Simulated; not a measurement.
NbH₂: enthalpy against pressure

NbH₂, Fm-3m, a = 4.560 Å. The structure is a COD entry; whether it is the stable form wasn't checked. The program: PBE, PAW, 420 eV, Γ-centred 16×16×16 mesh on 3 atoms, Gaussian smearing 0.10 eV; no spin polarisation. Cell and atoms are relaxed at each pressure, and no other structure is tried, so the rows at high pressure may lie past a change of phase. y is the enthalpy over the state at zero pressure; there V0 = 7.901 Å³/atom. The pressures are the targets, met within 0.07 GPa.

| P (GPa) | y (eV/atom) |
| --- | --- |
| -2.0 | -0.0992 |
| 0.0 | 0.0000 |
| 2.0 | 0.0981 |
| 5.0 | ? |
| 10.0 | 0.4804 |
| 20.0 | 0.9392 |
| 40.0 | 1.8067 |

Fit y = c1 P + c2 P² + c3 P³ to the other rows, say what c1 and c2 mean, and predict the missing value.

Least squares on the rows shown. y = 0.049275 P − 0.00012903 P² + 6.5860×10⁻⁷ P³. Since dH/dP = V, c1 is V0: 0.049275 eV/GPa × 160.2 = 7.894 Å³ against 7.901; c2 = −V0/(2B0) gives B0 = 191 GPa, where a Birch–Murnaghan fit to the volumes of the same runs (not shown) gives 179 GPa: a cubic over this range folds the higher terms into c2. At P = 5.0 the fit asked for gives 0.2432 eV/atom. The run gave 0.2432 eV/atom, the same to the digits shown.

Timing: 7 of the runs behind this (inputs of 3 atoms) needed 3.1 to 13 s of wall time each (median 11 s), on 1 to 4 threads of Arm Neoverse V1 (where recorded). For example: PBE cell relaxation, 3.1 s on 4 threads. Some hosts were shared, and the program was a development build.
